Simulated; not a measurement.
BAsO4: computed DOS

```cif
data_structure
_symmetry_space_group_name_H-M 'P 1'
_symmetry_Int_Tables_number 1
_cell_length_a 4.6350
_cell_length_b 4.6350
_cell_length_c 4.6350
_cell_angle_alpha 122.511
_cell_angle_beta 122.511
_cell_angle_gamma 85.703
_cell_volume 67.53
loop_
_atom_site_label
_atom_site_type_symbol
_atom_site_fract_x
_atom_site_fract_y
_atom_site_fract_z
_atom_site_occupancy
B1 B 0.75000 0.25000 0.50000 1
As1 As 0.00000 0.00000 0.00000 1
O1 O 0.40000 0.30000 0.42000 1
O2 O 0.70000 0.12000 0.10000 1
O3 O 0.88000 0.98000 0.58000 1
O4 O 0.02000 0.60000 0.90000 1
```

The runs use the primitive cell with vectors (-2.229, 2.229, 3.398), (2.229, -2.229, 3.398), (2.229, 2.229, -3.398) Å, to which the k mesh refers.

Conventional cell: a = 4.458 Å, b = 4.458 Å, c = 6.796 Å, α = 90.00°, β = 90.00°, γ = 90.00°. B (atom 1) has 4 O at 1.49 Å as nearest neighbours. As (atom 2) is surrounded by 4 O at 1.66 Å. Around O (atom 3) lie 1 B at 1.49 Å and 1 As at 1.66 Å.

The cell comes from COD entry 1010300, which wasn't checked; take it as a given geometry. It is an old determination, and later ones may differ.

Level of theory: DFT, PBE, all-electron LAPW, scalar-relativistic.

Numerical set-up: a Γ-centred 7×7×8 k mesh, Fermi–Dirac smearing of 0.02 eV, basis error target 1 meV/atom, no spin polarisation; this mesh doesn't keep the crystal's whole symmetry, which leaves small spurious terms.

States per eV and cell, averaged over 0.6 eV, from -10.6 to 6.6 eV, with energies (bin centres) from the valence-band top; empty bins are left out. The partial columns, the largest 4 alone, are projections on Löwdin-orthogonalised atomic shells (those that the program's projection atoms carry: the occupied ones and, for some elements, an empty d or f shell; other empty shells have no column), summed over atoms of an element. Weights on diffuse s and p shells depend on that basis and aren't pure angular character.

| E (eV) | total | O 2p | As 4s | B 2p | As 4p |
| --- | --- | --- | --- | --- | --- |
| -10.4 | 0.22 | 0.12 | 0.05 | 0.00 | 0.00 |
| -9.8 | 1.11 | 0.59 | 0.24 | 0.05 | 0.01 |
| -9.2 | 1.74 | 0.89 | 0.38 | 0.14 | 0.02 |
| -8.6 | 0.26 | 0.13 | 0.06 | 0.02 | 0.00 |
| -7.4 | 1.38 | 0.92 | 0.02 | 0.05 | 0.18 |
| -6.8 | 1.91 | 1.25 | 0.03 | 0.16 | 0.25 |
| -6.2 | 1.76 | 1.18 | 0.01 | 0.25 | 0.25 |
| -5.6 | 3.05 | 2.09 | 0.01 | 0.42 | 0.42 |
| -5.0 | 1.90 | 1.30 | 0.01 | 0.24 | 0.27 |
| -3.8 | 0.11 | 0.08 | 0.00 | 0.01 | 0.01 |
| -3.2 | 3.14 | 2.47 | 0.00 | 0.24 | 0.13 |
| -2.6 | 3.33 | 2.72 | 0.03 | 0.10 | 0.16 |
| -2.0 | 4.08 | 3.60 | 0.02 | 0.07 | 0.13 |
| -1.4 | 4.34 | 3.91 | 0.02 | 0.06 | 0.10 |
| -0.8 | 5.30 | 5.06 | 0.01 | 0.02 | 0.06 |
| -0.2 | 6.37 | 6.20 | 0.00 | 0.02 | 0.02 |
| 5.2 | 0.03 | 0.01 | 0.01 | 0.00 | 0.00 |
| 5.8 | 0.37 | 0.11 | 0.13 | 0.02 | 0.01 |
| 6.4 | 2.46 | 0.84 | 0.98 | 0.18 | 0.04 |

(1) Which of the resolved shells contributes most in the top eV of the valence band?

## Answers

(1) O 2p, with 96 % of all states there; O 2s follows with 1 %.

Run time: the run behind this (6 atoms in its input) took 7.6 min on 2 threads (processor not recorded). The program was a development build.
